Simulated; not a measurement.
**SiO2 (P6_422), rigid cleavage**

Level of theory: DFT r2SCAN, scalar-relativistic, plane waves, PAW. Cutoff 500 eV, Γ-centred 5×5×2 k-points, Gaussian smearing of 0.05 eV. No spin polarisation. Energies are free energies at this smearing, counted from the undisturbed cell; pressure is positive in compression.

The undisturbed cell (relaxed at this level; this form isn't the usual structure):

```yaml
crystal:
  lattice:
    - [-5.05968, 0.00000, 0.00000]
    - [-2.52984, -4.38181, 0.00000]
    - [0.00000, 0.00000, 11.08217]
  atoms:
    - { symbol: Si, position: [0.50000, 0.50000, 0.87502] }
    - { symbol: Si, position: [0.50000, 0.50000, 0.37502] }
    - { symbol: Si, position: [0.00000, 0.50000, 0.04168] }
    - { symbol: Si, position: [0.00000, 0.50000, 0.54168] }
    - { symbol: Si, position: [0.50000, 0.00000, 0.70835] }
    - { symbol: Si, position: [0.50000, 0.00000, 0.20835] }
    - { symbol: O, position: [0.20825, 0.20825, 0.12502] }
    - { symbol: O, position: [0.20825, 0.20825, 0.62502] }
    - { symbol: O, position: [0.79175, 0.41650, 0.95835] }
    - { symbol: O, position: [0.79175, 0.41650, 0.45835] }
    - { symbol: O, position: [0.41650, 0.79175, 0.79168] }
    - { symbol: O, position: [0.41650, 0.79175, 0.29168] }
    - { symbol: O, position: [0.79175, 0.79175, 0.12502] }
    - { symbol: O, position: [0.79175, 0.79175, 0.62502] }
    - { symbol: O, position: [0.20825, 0.58350, 0.95835] }
    - { symbol: O, position: [0.20825, 0.58350, 0.45835] }
    - { symbol: O, position: [0.58350, 0.20825, 0.79168] }
    - { symbol: O, position: [0.58350, 0.20825, 0.29168] }
```

The cut lies on the cell's a–b face, a (0 0 1) plane (indices in the standard cell, whose axes needn't be the Cartesian ones shown) of area 22.17 Å², between layers 0.92 Å apart. Vector c is lengthened by d along the normal with the atoms' Cartesian places fixed: one unrelaxed cut a cell.

| d (Å) | energy (J/m²) | traction dE/dd (GPa) | gap on the mesh (eV) |
| --- | --- | --- | --- |
| -0.30 | 1.09 | -74.0 | 5.84 |
| -0.15 | ? | ? | 6.15 |
| 0.00 | 0.00 | 0.0 | 6.30 |
| 0.25 | 0.60 | ? | ? |
| 0.50 | 2.03 | 65.9 | 3.96 |
| 0.75 | 3.75 | 69.1 | 2.25 |
| 1.00 | ? | ? | 0.74 |
| 1.50 | 7.38 | 19.2 | 0.00 |
| 2.00 | 7.91 | 5.5 | 0.11 |
| 3.00 | 8.17 | 1.2 | 0.02 |
| 4.50 | 8.26 | 0.3 | 0.00 |
| 6.00 | 8.29 | 0.1 | 0.00 |

Where the gap reads zero the k-mesh, chosen for the insulator, is on the coarse side.

(1) Give the withheld values.

Answers

(1) energy (J/m²) at d (Å) = -0.15: 0.26; traction dE/dd (GPa) at d (Å) = -0.15: -36.1; traction dE/dd (GPa) at d (Å) = 0.25: 44.5; gap on the mesh (eV) at d (Å) = 0.25: 5.43; energy (J/m²) at d (Å) = 1.00: 5.38; traction dE/dd (GPa) at d (Å) = 1.00: 60.3.

Cost: 12 runs of about 16 core-minutes in all, on Oxide Virtual Turin-like Processor (Zen 5) (shared hosts).